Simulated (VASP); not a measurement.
Set up this calculation in VASP 6.6.1, as the native input.

* Task: single point
* Functional: PBE
* Potentials or basis: VASP PAW PBE potentials, release 64 (Fe, Pt)
* Cutoff: 520 eV
* k mesh: 4 × 4 × 4
* Occupations: gaussian, width 0.1 eV
* Spin: collinear spin, typed start
* Starting moments: [4.0, 1.0, 1.0, 1.0] μB
* Dipole correction: no
* Further INCAR settings: ALGO = Normal; EDIFF = 1e-07; NBANDS = 31

The structure of FePt3 lies in POSCAR:

```
FePt3
1.0
    3.8909920000      0.0000000000      0.0000000000
    0.0000000000      3.8909920000      0.0000000000
    0.0000000000      0.0000000000      3.8909920000
Fe Pt
1 3
Direct
    0.0000000000      0.0000000000      0.0000000000
    0.0000000000      0.5000000000      0.5000000000
    0.5000000000      0.5000000000      0.0000000000
    0.5000000000      0.0000000000      0.5000000000
```

The cell is a database's computed one.

The input as run:

INCAR

```
PREC     = Accurate       # precision mode
ENCUT    = 520            # plane-wave cutoff, eV
EDIFF    = 1E-7           # SCF threshold, eV
ISMEAR   = 0              # smearing method
SIGMA    = 0.1            # smearing width, eV
LREAL    = False          # projectors in reciprocal space
LASPH    = True           # aspherical terms in the spheres
NELM     = 150            # most SCF steps
ALGO     = Normal         # electronic algorithm
ISIF     = 2              # what is computed and relaxed
LWAVE    = False          # write WAVECAR
LCHARG   = False          # write CHGCAR
ISPIN    = 2              # spin polarisation
MAGMOM   = 4 1 1 1        # initial moments
LORBIT   = 11             # projections on sites
LMAXMIX  = 4              # l up to which the mixer works
GGA      = PE             # functional
NBANDS   = 31             # bands
```

KPOINTS

```
Automatic mesh
0
Gamma
  4 4 4
```

Potentials or basis: VASP PAW PBE potentials, release 64 (Fe, Pt).

Launch:

```console
$ cat potpaw_PBE.64/Fe/POTCAR potpaw_PBE.64/Pt/POTCAR > POTCAR
$ mpirun -np 1 vasp_std > vasp.out
```

Results of the run:

* Pressure: 2.9 GPa
* Band gap on the k mesh: none (metal or under the smearing width)
* Net moment: 4.44 μB per cell
* Site moments: Fe +3.33; Pt +0.35 μB
* Valence electrons inside the program's atomic spheres: Fe 6.82; Pt 9.34

Caveat: the k mesh is coarse (spacing up to 0.40 Å⁻¹), so the values aren't converged.

Wall time 40 s on 1 thread of Intel(R) Xeon(R) Platinum 8488C (Sapphire Rapids), on a shared host, peak memory 0.19 GiB.
